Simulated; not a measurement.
## Energy ranking of WBr4 structures

Theory: DFT PBE, scalar-relativistic, plane waves, PAW. Settings: cutoff 420 eV, Γ-centred meshes spaced at most about 0.3 Å⁻¹, and about 0.25 Å⁻¹ or finer for metals (2π included), Gaussian smearing. Spin is collinear in cells that carry moments; the others ran without spin or lost their moments.

The zero of energy is the elements' standard structures at the same level; no fitted shifts are applied. The references include crystalline Br.

All energies are static (0 K, no zero-point motion). The comparison covers the computed candidates alone. Weakly bound directions are ill-defined at this level, which has no dispersion term (C2/m, R3m, Cmmm), and this can change margins and order among such cells. Spin–orbit coupling, which can matter for W, is left out. Kohn–Sham gaps at this level usually fall short of measured ones. The reference form of Br is held partly by dispersion forces, which this level lacks. The magnetic state reached may not be the lowest.

Invented guesses and database cells were relaxed alike, and ends that match in structure, energy and magnetic state were merged. ΔE counts from the first row. Coordination counts Br atoms around W (those within 1.25 times the shortest such distance or 1.15 times the sum of covalent radii; a plus sign parts nearer from farther groups). The ends were matched against large subsets of the Crystallography Open Database and the Materials Project, so a missing match doesn't prove that a structure is unreported.

```csv
#,reached from,type and space group,atoms,Å³/atom,coordination,ΔE (meV/atom),gap on mesh (eV),moments,in databases
1,a Materials Project cell,C2/m (No. 12),10,34.3,W 6,0,0.26,none,Materials Project
2,random cell,R3m (No. 160),5,57.8,W 4,152,0.95,"parallel, 1.1 μB",no match
3,random cell,P6/mmm (No. 191),5,31.9,W 2+6,1019,0.00,"parallel, 2.0 μB",no match
4,random cell,Cmmm (No. 65),5,58.8,W 2,1154,0.00,"parallel, 2.1 μB",no match
```

The lowest: Space group C2/m (No. 12), monoclinic, a = 13.990 Å, b = 6.874 Å, c = 9.134 Å, β = 128.6°. Around W lie 4 Br at 2.46–2.52 Å, 2 Br at 2.70 Å and 1 W at 2.74 Å; Br on a site of symmetry 1 is surrounded by 1 W at 2.46 Å, 1 Br at 3.26 Å and 5 Br at 3.50–3.62 Å; around Br on a site of symmetry m lie 2 W at 2.52 Å and 6 Br at 3.46–3.62 Å; Br on a second site of symmetry m is surrounded by 2 W at 2.70 Å and 7 Br at 3.46–3.50 Å. Its energy over the elements is −0.473 eV/atom. It lies below the elements, which doesn't yet make it stable against other compounds or structures. Materials Project cells can be hypothetical, and an observed structure of this formula, if there is one, may be missing.

```yaml
crystal:
  lattice:
    - [6.99488, -3.43711, 0.00000]
    - [6.99488, 3.43711, 0.00000]
    - [-5.70437, 0.00000, 7.13319]
  atoms:
    - { symbol: W, position: [0.30072, 0.69928, 0.00000] }
    - { symbol: W, position: [0.69928, 0.30072, 0.00000] }
    - { symbol: Br, position: [0.25515, 0.72884, 0.72499] }
    - { symbol: Br, position: [0.27115, 0.74485, 0.27501] }
    - { symbol: Br, position: [0.74485, 0.27115, 0.27501] }
    - { symbol: Br, position: [0.72884, 0.25515, 0.72499] }
    - { symbol: Br, position: [0.30654, 0.30654, 0.82311] }
    - { symbol: Br, position: [0.69346, 0.69346, 0.17689] }
    - { symbol: Br, position: [0.15919, 0.15919, 0.14565] }
    - { symbol: Br, position: [0.84081, 0.84081, 0.85435] }
```

The second: Space group R3m (No. 160), trigonal, a = 8.422 Å, c = 14.115 Å. Around W lie 4 Br at 2.39 Å; Br on a site of symmetry 3m is surrounded by 1 W at 2.39 Å; around Br on a site of symmetry m lies 1 W at 2.39 Å. Counting Br atoms around W, the first has W 6 and the second has W 4. Cells relaxed within their symmetry can be saddle points. Some types were kept out of the candidates beforehand, so the set may lack a known form.
